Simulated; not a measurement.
# SrMn2P2 (P-3m1): a series of runs, part 2 of 2

The steps go on from the part before.

**4. Single point, PBE, collinear spin, ferromagnetic start**

The input, input.yaml:

```yaml
crystal:
  lattice:
    - [3.8517263772, 0.0, 0.0]
    - [-1.9258631886, 3.3356928911, 0.0]
    - [0.0, 0.0, 7.125747]
  atoms:
    - { symbol: Sr, position: [0.0, 0.0, 0.0] }
    - { symbol: Mn, position: [0.3333333333, 0.6666666667, 0.612226], spin: 4.0 }
    - { symbol: Mn, position: [0.6666666667, 0.3333333333, 0.387774], spin: 4.0 }
    - { symbol: P, position: [0.3333333333, 0.6666666667, 0.294059] }
    - { symbol: P, position: [0.6666666667, 0.3333333333, 0.705941] }
hamiltonian:
  xc: pbe
  pseudopotentials: { kind: paw }
magnetization:
  spin_polarized: true
kpoints:
  mp_grid: { grid: [8, 8, 4] }
scf:
  occupations: { method: gaussian, width: 0.011 }
output:
  forces: true
  stress: true
  eigenvalues: true
  write_density: true
  write_potential: true
  elf: true
  volumetric_format: npy
```

Potentials or basis: built-in PAW.

Launch:

```bash
> dft run input.yaml --threads 2 --pin off --max-ram 5632MiB --backend cpu --events-out ev --progress --plain --runs-dir out
```

Output:

```text
Warning: RAYON_NUM_THREADS=2 ignored (pool sized by the plan → 2); use --threads N
Engine: dft, x86_64-unknown-linux-gnu
Pseudopotentials: kind: paw
Pseudopotential: Sr, paw, valence charge 10, recommended cutoff 420 eV (normal), Sr.paw
[... 77 lines left out ...]
--- Stress (GPa, compression-positive) ---
       -0.438657      -0.000000       0.000000
        0.000000      -0.438657       0.000000
        0.000000       0.000000      -0.345297
  P = ⅓ Tr σ = -0.4075 GPa (-4.075 kbar)
--- Band table (eV; the first three rows and the last of 70) ---
  k-point 0 ↑: bands = ["-69.1744", "-69.1521", "-38.0207", "-38.0207", "-37.9610", "-37.9610", "-37.8251", "-37.7651", "-23.9785", "-6.1922", "-5.8945", "-5.8945", "-0.8898", "0.5355", "6.0161", "7.0033", "7.0033", "7.0940", "7.2909", "7.2909", "9.0661", "9.0661", "9.5940", "10.1435", "10.1435", "12.3343", "12.3343", "12.3900", "13.1825", "13.5716", "13.5716", "14.5926", "15.0631", "15.0631", "15.4049"]
  k-point 1 ↑: bands = ["-69.1744", "-69.1521", "-38.0207", "-38.0207", "-37.9610", "-37.9610", "-37.8251", "-37.7651", "-23.9785", "-6.1972", "-5.8945", "-5.8945", "-0.7505", "0.3473", "6.0918", "6.9727", "6.9727", "7.1750", "7.3233", "7.3233", "9.0990", "9.0990", "9.5954", "10.1096", "10.1096", "11.6050", "12.4121", "12.4121", "13.2388", "13.2388", "14.0772", "14.8704", "15.1125", "15.1125", "15.2886"]
  k-point 2 ↑: bands = ["-69.1744", "-69.1521", "-38.0207", "-38.0207", "-37.9610", "-37.9610", "-37.8251", "-37.7651", "-23.9785", "-6.2022", "-5.8945", "-5.8945", "-0.5428", "0.0928", "6.1604", "6.9469", "6.9469", "7.2695", "7.3510", "7.3510", "9.1332", "9.1332", "9.6021", "10.0750", "10.0750", "11.1546", "12.5636", "12.5636", "12.9006", "12.9006", "14.5448", "15.0102", "15.0886", "15.0886", "15.5551"]
  k-point 34 ↓: bands = ["-66.8677", "-66.8643", "-35.7733", "-35.7671", "-35.6865", "-35.6307", "-35.6202", "-35.5976", "-23.9305", "-6.3055", "-6.1635", "-6.0247", "0.5664", "0.7922", "6.4182", "6.5320", "7.3825", "7.4097", "8.0990", "8.1833", "9.8673", "10.3158", "10.6694", "10.7652", "11.4166", "11.8937", "11.9843", "12.5348", "12.7716", "13.5078", "14.3828", "15.0065", "16.8860", "17.1630", "17.7103"]
```

rho_z.tsv:

```text
# z_ang	rho[e/angstrom^3]	rho_spin[e/angstrom^3]
# format = dft-planar-average/11
# lattice	3.851726377	0.000000000	0.000000000
# lattice	-1.925863189	3.335692891	0.000000000
# lattice	0.000000000	0.000000000	7.125747000
# sites	5
# site	38	0.000000000	0.000000000	0.000000000
# site	25	0.000000000	2.223795261	4.362567583
# site	25	1.925863189	1.111897630	2.763179417
# site	15	0.000000000	2.223795261	2.095390037
# site	15	1.925863189	1.111897630	5.030356963
0.000000	5.052755e-1	2.121714e-3
0.148453	5.001343e-1	1.964650e-3
0.296906	4.734654e-1	1.575177e-3
0.445359	4.112018e-1	1.114579e-3
0.593812	3.239764e-1	6.992894e-4
0.742265	2.419622e-1	3.347987e-4
[... 40 lines left out ...]
6.828841	4.734654e-1	1.575177e-3
6.977294	5.001343e-1	1.964650e-3
```

Wall time 12 s (2 threads of Intel Xeon Platinum 8375C at 2.90GHz (Ice Lake), shared host); peak memory 0.56 GiB.

What came out:

```
Free energy            : -12856.4600 eV
Pressure               : -0.4 GPa
Largest force          : 0.077 eV/Å
Band gap on the k mesh : none (metal or under the smearing width)
Net moment             : 4.18 μB per cell
Absolute moment        : 4.74 μB per cell
Site moments           : Sr +0.00; Mn +1.99; P -0.09 μB
```

Forces on the atoms (eV/Å):
```
Sr   0.000  0.000  0.000
Mn   0.000  0.000 -0.077
Mn   0.000  0.000  0.077
P    0.000  0.000 -0.004
P    0.000  0.000  0.004
```

Stress tensor (GPa, compression positive):
```
-0.44  0.00  0.00
 0.00 -0.44  0.00
 0.00  0.00 -0.35
```

Levels at points of the mesh, in eV from the Fermi level:
Spin up:
| k point | band 25 | band 26 | band 27 | band 28 | band 29 | band 30 |
| --- | --- | --- | --- | --- | --- | --- |
| (0.00, 0.00, 0.00) | -0.84 | 1.35 | 1.35 | 1.41 | 2.20 | 2.59 |
| (0.00, 0.00, -0.50) | -0.91 | 0.17 | 1.58 | 1.58 | 1.92 | 1.92 |
| (0.00, -0.50, 0.00) | -1.00 | -0.90 | -0.82 | -0.74 | 0.02 | 1.42 |
| (0.00, -0.50, -0.50) | -1.00 | -0.98 | -0.93 | -0.54 | 0.84 | 1.84 |
Spin down:
```csv
k point,band 19,band 20,band 21,band 22,band 23,band 24,band 25,band 26,band 27,band 28
"(0.00, 0.00, 0.00)",-2.88,-2.88,-0.59,-0.59,0.52,0.89,0.89,1.70,2.54,2.54
"(0.00, 0.00, -0.50)",-2.77,-2.77,-0.45,-0.45,0.73,0.73,0.73,0.92,2.23,2.23
"(0.00, -0.50, 0.00)",-2.68,-2.40,-1.11,-0.81,-0.30,0.32,0.38,0.77,0.99,1.03
"(0.00, -0.50, -0.50)",-2.61,-2.60,-0.91,-0.68,-0.41,-0.08,0.67,0.77,1.04,1.13
```

Caveat: only a ferromagnetic start was run, and an antiferromagnetic order may lie lower in energy.

**5. Relaxation of cell and atoms, PBE, collinear spin, ferromagnetic start**

Edit input.yaml of step 4 so:

```diff
@@ -19,3 +19,3 @@
 scf:
-  occupations: { method: gaussian, width: 0.011 }
+  occupations: { method: fermi_dirac, width: 0.05 }
 output:
@@ -23,6 +23,5 @@
   stress: true
-  eigenvalues: true
-  write_density: true
-  write_potential: true
-  elf: true
-  volumetric_format: npy
+relax:
+  f_tol: 0.01
+  max_steps: 40
+  cell: { stress_tol: 0.05 }
```

Potentials or basis: built-in PAW.

Launch:

```bash
> dft run input.yaml --threads 2 --pin off --max-ram 5632MiB --backend cpu --events-out ev --progress --plain --runs-dir out
```

Output:

```text
Warning: RAYON_NUM_THREADS=2 ignored (pool sized by the plan → 2); use --threads N
[... 5 set-up lines as earlier in the session ...]
Functional definition: PBE
  parameter kappa = 0.804
  parameter beta = 0.06672455060314922
  exchange = pbe_x(kappa = kappa, mu = beta*pi^2/3)
  correlation = pbe_c(beta = beta)
Crystal: 5 atoms, lattice volume = 91.553 Å³
Basis set: ecut = 420 eV, 1811 PW (Γ), exchange–correlation on 54×54×96 points (8 copies of the dense FFT grid, shifted against one another)
Bands: 35, of which v1, the nominal top of the filled ones, is band 25 counted from 1 (24 counted from 0)
[... 2 set-up lines as earlier in the session ...]
Magnetic group: BNS 164.85 (UNI 1315), of the structure as read, at distance tolerance 4.5e-5 Å
k-points: 35 of 256
[... 8 set-up lines as earlier in the session ...]
Starting moments: Σ|m| = 8 μB on 2 of 5 sites
[... 1 set-up line as earlier in the session ...]
Functional: x = pbe(κ = 0.804, μ = 0.2195149727645171), c = pbe(β = 0.06672455060314922)
SCF iter   1: F=—  HF=-12856.276839 eV  |F-HF|=—  |Δ(HF+E_count)|=         —  Δρ=5.05e-2 (↑5.05e-2 ↓1.94e-2)  dr2=1.04e1  dr2_m=5.01e-1  M=6.758 μB ∫|m|=7.286 μB  β_m=0.30  ethr=3.10e-3  ⟨swp⟩=9.3  Hψ=13316  notcnv=0  defer=1
Mixer restart at iter 1: flushing history
preconditioner: auto → Kerker (q_TF=auto, 2.467 Å⁻¹)  [metal: Δε(μ)=0.005 eV  Ē_g=9.826 eV  σ=0.050 eV  W_gap=0.03  n_scr=22 (ndim 8)  ℏωp=22.0 eV  f_vac=0.000  D(μ)=5.96/eV (n_scr^D=66)]
spin=Collinear: Kerker preconditioning applied to the charge; magnetization (m = ρ↑ − ρ↓) channel mixes plain (no charge-response kernel on spin).
SCF iter   2: F=—  HF=-12854.939570 eV  |F-HF|=—  |Δ(HF+E_count)|=    1.34e0  Δρ=2.33e-2 (↑2.33e-2 ↓1.90e-2)  dr2=3.72e0  dr2_m=2.11e-1  M=6.665 μB ∫|m|=7.198 μB  β_m=0.42  ethr=3.10e-3  ⟨swp⟩=2.9  Hψ=4092  notcnv=0  defer=177
SCF iter   3: F=—  HF=-12855.216569 eV  |F-HF|=—  |Δ(HF+E_count)|=   2.77e-1  Δρ=2.32e-2 (↑1.52e-2 ↓2.32e-2)  dr2=6.92e-1  dr2_m=2.54e-1  M=6.160 μB ∫|m|=6.768 μB  β_m=0.45  ethr=3.10e-3  ⟨swp⟩=2.6  Hψ=3056  notcnv=0  defer=179
SCF iter   4: F=—  HF=-12855.901384 eV  |F-HF|=—  |Δ(HF+E_count)|=   6.85e-1  Δρ=2.25e-2 (↑1.32e-2 ↓2.25e-2)  dr2=2.38e-1  dr2_m=2.47e-1  M=5.542 μB ∫|m|=6.253 μB  β_m=0.20  ethr=1.38e-3  ⟨swp⟩=2.5  Hψ=3545  notcnv=0  defer=175
SCF iter   5: F=—  HF=-12856.602828 eV  |F-HF|=—  |Δ(HF+E_count)|=         —  Δρ=4.55e-2 (↑4.55e-2 ↓3.51e-2)  dr2=1.78e-1  dr2_m=1.35e0  M=4.276 μB ∫|m|=4.939 μB  β_m=1.00  ethr=4.77e-4  ⟨swp⟩=2.2  Hψ=3528  notcnv=0  defer=185
Mixer restart at iter 5: flushing history
SCF iter   6: F=—  HF=-12856.518499 eV  |F-HF|=—  |Δ(HF+E_count)|=   8.43e-2  Δρ=2.28e-2 (↑2.28e-2 ↓1.11e-2)  dr2=1.12e0  dr2_m=3.13e-2  M=4.498 μB ∫|m|=5.087 μB  β_m=0.83  ethr=1.00e-4  ⟨swp⟩=3.8  Hψ=5738  notcnv=0  defer=184
SCF iter   7: F=—  HF=-12856.780238 eV  |F-HF|=—  |Δ(HF+E_count)|=   2.62e-1  Δρ=3.82e-2 (↑3.82e-2 ↓6.66e-3)  dr2=1.03e0  dr2_m=2.69e-1  M=3.930 μB ∫|m|=4.508 μB  β_m=0.46  ethr=1.00e-4  ⟨swp⟩=4.6  Hψ=6866  notcnv=0  defer=174
SCF iter   8: F=—  HF=-12856.514644 eV  |F-HF|=—  |Δ(HF+E_count)|=   2.66e-1  Δρ=1.38e-2 (↑1.38e-2 ↓3.17e-3)  dr2=8.91e-2  dr2_m=4.74e-2  M=4.130 μB ∫|m|=4.701 μB  β_m=0.80  ethr=1.00e-4  ⟨swp⟩=3.3  Hψ=5767  notcnv=0  defer=184
[... 49 lines left out ...]
SCF iter   3: F=—  HF=-12856.473959 eV  |F-HF|=—  |Δ(HF+E_count)|=   8.26e-9  Δρ=1.49e-6 (↑1.30e-6 ↓1.49e-6)  dr2=4.46e-9  dr2_m=3.96e-10  M=4.146 μB ∫|m|=4.697 μB  β_m=0.54  ethr=5.20e-11  ⟨swp⟩=2.2  Hψ=3341  notcnv=0
SCF iter   4: F=—  HF=-12856.473959 eV  |F-HF|=—  |Δ(HF+E_count)|=   1.26e-9  Δρ=7.80e-7 (↑7.80e-7 ↓7.78e-7)  dr2=1.62e-9  dr2_m=7.23e-11  M=4.146 μB ∫|m|=4.697 μB  β_m=0.61  ethr=8.93e-12  ⟨swp⟩=2.5  Hψ=3866  notcnv=0
SCF iter   5: F=—  HF=-12856.473959 eV  |F-HF|=—  |Δ(HF+E_count)|=   1.49e-9  Δρ=3.41e-7 (↑2.31e-7 ↓3.41e-7)  dr2=3.89e-10  dr2_m=6.56e-12  M=4.146 μB ∫|m|=4.697 μB  β_m=0.81  ethr=3.23e-12  ⟨swp⟩=2.5  Hψ=3592  notcnv=0
SCF iter   6: F=—  HF=-12856.473959 eV  |F-HF|=—  |Δ(HF+E_count)|=   1.28e-9  Δρ=2.73e-7 (↑1.80e-7 ↓2.73e-7)  dr2=2.04e-10  dr2_m=3.01e-11  M=4.146 μB ∫|m|=4.697 μB  β_m=0.90  ethr=1.00e-12  ⟨swp⟩=2.1  Hψ=3346  notcnv=0
SCF iter   7: F=—  HF=-12856.473959 eV  |F-HF|=—  |Δ(HF+E_count)|=  4.09e-10  Δρ=3.61e-8 (↑3.61e-8 ↓2.13e-8)  dr2=2.22e-12  dr2_m=2.60e-13  M=4.145 μB ∫|m|=4.697 μB  β_m=0.94  ethr=1.00e-12  ⟨swp⟩=2.0  Hψ=3408  notcnv=0
SCF iter   8: F=-12856.473959 eV  HF=-12856.473959 eV  |F-HF|=3.82e-11  |Δ(HF+E_count)|=  7.28e-12  Δρ=8.49e-8 (↑8.49e-8 ↓7.16e-8)  dr2=3.41e-11  dr2_m=7.55e-14  M=4.145 μB ∫|m|=4.697 μB  ethr=1.00e-12  ⟨swp⟩=3.0  Hψ=7355  notcnv=0
SCF 4 converged in 8 iterations: F = -12856.473959 eV  dr2 = 3.41e-11
relax step   4: F+E_penalty+E_count = -12856.47395944 eV  Δ(F+E_penalty+E_count) = +6.651e-5 eV  max|allowed force component| = 5.852e-3 eV/Å  Δτ_max = 0.0000 Å  P = -0.032 GPa  Ω = 91.166 Å³  stress off target by 4.28e-2 GPa  SCF on the basis re-selected at this cell (its energy is not comparable with the rows above)  (8 SCF iters)
basis re-selected at this cell: Δ(F+E_penalty+E_count) = +6.651e-5 eV, ΔP = -0.000 GPa vs the last step (what re-selecting the basis moved, of the pressure what is left beyond the Pulay correction that the steps carried, after the strain that the cell walked since its last selection, with what the two solves' SCF thresholds leave and, on support functions, any second-order correction that the steps lacked; it is no measure of the basis error at this ecutwfc). This SCF's stress stands 4.28e-2 GPa from its target on what of the cell is left free (relax.cell.stress_tol is 5.00e-2 GPa) and its largest allowed force component is 5.85e-3 eV/Å (relax.f_tol is 1.00e-2 eV/Å): within both
SCF converged after 8 iterations
Magnetization: 4.1455 μB (27.0727 up, 22.9273 down)
Absolute magnetization: 4.6981 μB (∫|ρ↑−ρ↓|, with the PAW one-centre terms)
Spin contamination: 0.1488 ħ² per cell (⟨S²⟩ above its minimum at these occupations)
Per-site moments (μB) at R_I (Å): [(0.0036192750238757056, 1.2584505497373852), (1.9758759124453007, 0.9338416509312181), (1.9758759124453007, 0.933841650931218), (-0.08487224253316387, 0.9338416509312181), (-0.08487224253316406, 0.933841650931218)]
Free energy (F): -12856.473959 eV
Harris-Foulkes:  -12856.473959 eV  (|F-HF|=3.82e-11)
Internal energy: -12856.445534 eV  (E = F + TS)
E sigma→0 (E₀):  -12856.459747 eV
Entropy (-TS):   -0.028425 eV (-5.685 meV/atom)
Fermi energy:    11.006925 eV
--- Per-component energies (eV) ---
  E_band       = -608.613315
  E_kinetic    = 1004.758626
  E_local      = -6420.218726  (includes V_loc(G=0)·N_el)
  E_nonlocal   = 752.493128
  E_hartree    = 2644.211545
  E_xc         = -527.282260
  E_vxc        = -579.476570  (∫ρ·V_xc dr)
  E_paw        = -6434.221054  (= ΣΔE_a)
  E_vpaw       = -654.593416  (= ΣTr[D̂ρ^β])
  E_aug_tail   = -0.000014  (compensation charges beyond the density's cutoff)
  E_ewald      = -3876.186779
  E_smearing   = -0.028425  (= −TS)
  E_closure    = -0.000000  (closes the sum)
  Σ components = -12856.473959   (vs F -12856.473959, Δ=0.00e0)
--- Forces (eV/Å), atoms counted from 1 ---
  atom   1  Sr    -0.00000000    -0.00000000     0.00000000
  atom   2  Mn     0.00000000    -0.00000000     0.00585193
  atom   3  Mn     0.00000000     0.00000000    -0.00585193
  atom   4  P     -0.00000000     0.00000000     0.00304732
  atom   5  P      0.00000000     0.00000000    -0.00304732
  max |Σ_I F_I| component: 9.25e-18 eV/Å
--- Stress (GPa, compression-positive) ---
       -0.026062       0.000000       0.000000
       -0.000000      -0.026062       0.000000
        0.000000       0.000000      -0.042796
  P = ⅓ Tr σ = -0.0316 GPa (-0.316 kbar)
--- Relaxed structure (3 steps of the walk, 3 accepted, 1 SCFs on fresh bases) ---
  F+E_penalty+E_count = -12856.47395944 eV   max|allowed force component| = 5.852e-3 eV/Å   (the final SCF, on the basis selected at the relaxed cell)
  cell:  # Å, volume = 91.1657 Å³
    - [3.842806802393624, 0.0, 0.0]
    - [-1.921403401196812, 3.3279683127085256, 2.280635599309518e-33]
    - [0.0, 4.8719210102576964e-33, 7.128587783897493]
  atoms:
    - { symbol: Sr, position: [1.9330797054962455e-35, 8.66055422636966e-36, 1.2172221915658856e-20] }
    - { symbol: Mn, position: [0.3333333333333333, 0.6666666666666666, 0.611324480274636] }
    - { symbol: Mn, position: [0.6666666666666665, 0.3333333333333333, 0.38867551972536374] }
    - { symbol: P, position: [0.3333333333333333, 0.6666666666666666, 0.2937498615225473] }
    - { symbol: P, position: [0.6666666666666665, 0.3333333333333333, 0.7062501384774524] }
```

Wall time 34 s (2 threads of Intel Xeon Platinum 8375C at 2.90GHz (Ice Lake), shared host); peak memory 0.57 GiB.

Results:

```
Free energy                            : -12856.4740 eV
Relaxed volume                         : 18.23 Å³/atom
Relaxed cell                           : a = 3.843 Å, b = 3.843 Å, c = 7.129 Å, α = 90.00°, β = 90.00°, γ = 120.00°
Space group after relaxing (to 0.05 Å) : P-3m1 (No. 164)
Energy gained by relaxing              : 0.2 meV/atom
Ionic steps                            : 4
Pressure after relaxing                : 0.0 GPa
Largest force after relaxing           : 0.006 eV/Å
Net moment                             : 4.15 μB per cell
Absolute moment                        : 4.70 μB per cell
Site moments                           : Sr +0.00; Mn +1.98; P -0.08 μB
```

Forces in eV/Å, atoms in the order of the input:
```
Sr   0.000  0.000  0.000
Mn   0.000  0.000  0.006
Mn   0.000  0.000 -0.006
P    0.000  0.000  0.003
P    0.000  0.000 -0.003
```

Step by step:
```
step  energy change (eV)  largest force (eV/Å)  volume (Å³)
   1              0.0000                0.0659        91.55
   2             -0.0008                0.0212        91.22
   3             -0.0009                0.0059        91.17
   4             -0.0008                0.0059        91.17
```

Final structure:
```xyz
5
Lattice="3.8428 0.0000 0.0000 -1.9214 3.3280 0.0000 0.0000 0.0000 7.1286" Properties=species:S:1:pos:R:3 pbc="T T T"
Sr    0.0000    0.0000    0.0000
Mn    0.0000    2.2186    4.3579
Mn    1.9214    1.1093    2.7707
P     0.0000    2.2186    2.0940
P     1.9214    1.1093    5.0346
```

Caveat: the plane-wave basis is chosen anew once the cell has moved, so the energies of steps on either side of that aren't comparable; only a ferromagnetic start was run, and an antiferromagnetic order may lie lower in energy.

**6. Overview**

| task | level | cell | smearing | gap on the mesh (eV) | pressure (GPa) | moment (μB) | relaxed volume (Å³/atom) | largest force (eV/Å) |
| --- | --- | --- | --- | --- | --- | --- | --- | --- |
| relaxation of cell and atoms | BLYP | relaxed | fermi-dirac 0.05 eV | none | 0.0 | 4.60 | 19.34 | - |
| single point | PBE | as given | gaussian 0.012 eV | none | -0.4 | 4.18 | - | 0.08 |
| single point | PBE | as given | gaussian 0.011 eV | none | -0.4 | 4.18 | - | 0.08 |
| relaxation of cell and atoms | PBE | relaxed | fermi-dirac 0.05 eV | - | 0.0 | 4.15 | 18.23 | 0.01 |

Alike in all rows: potentials or basis built-in PAW; spin collinear, ferromagnetic start; k mesh 8 × 8 × 4; cutoff (eV) 420.

Caveats: only a ferromagnetic start was run, and an antiferromagnetic order may lie lower in energy; the plane-wave basis is chosen anew once the cell has moved, so the energies of steps on either side of that aren't comparable (some runs); the PAW data sets come from PBE, with cores solved anew for the run's functional, which leaves a small shift of forces and pressure (some runs).

Total energies depend on the potentials used, so only differences within one code and one set of settings carry meaning.

**7. Against experiment**

Step 3. Measured gap of SrMn2P2: 0.124 eV (from transport; “First-order transitions at the Neel temperatures of trigonal SrMn2P2 and CaMn2P2 single crystals containing corrugated-honeycomb Mn sublattices”, 2021, arxiv:2105.02394). This calculation gives 0.00 eV (-0.12 eV). Spin-orbit coupling on Sr is left out. The value is that of PBE on a finite k mesh, which can miss the band edges, without temperature or zero-point motion. Semilocal functionals fall short of measured gaps as a rule. The run's magnetic order (collinear spin, ferromagnetic start) needn't be the measured crystal's. The cell is a database's relaxed one, not the measured one, which moves gaps too.

Step 4. Measured gap of SrMn2P2: 0.124 eV (from transport; “First-order transitions at the Neel temperatures of trigonal SrMn2P2 and CaMn2P2 single crystals containing corrugated-honeycomb Mn sublattices”, 2021, arxiv:2105.02394). This calculation gives 0.00 eV (-0.12 eV). Spin-orbit coupling on Sr is left out. The value is that of PBE on a finite k mesh, which can miss the band edges, without temperature or zero-point motion. Semilocal functionals fall short of measured gaps as a rule. The run's magnetic order (collinear spin, ferromagnetic start) needn't be the measured crystal's. The cell is a database's relaxed one, not the measured one, which moves gaps too.
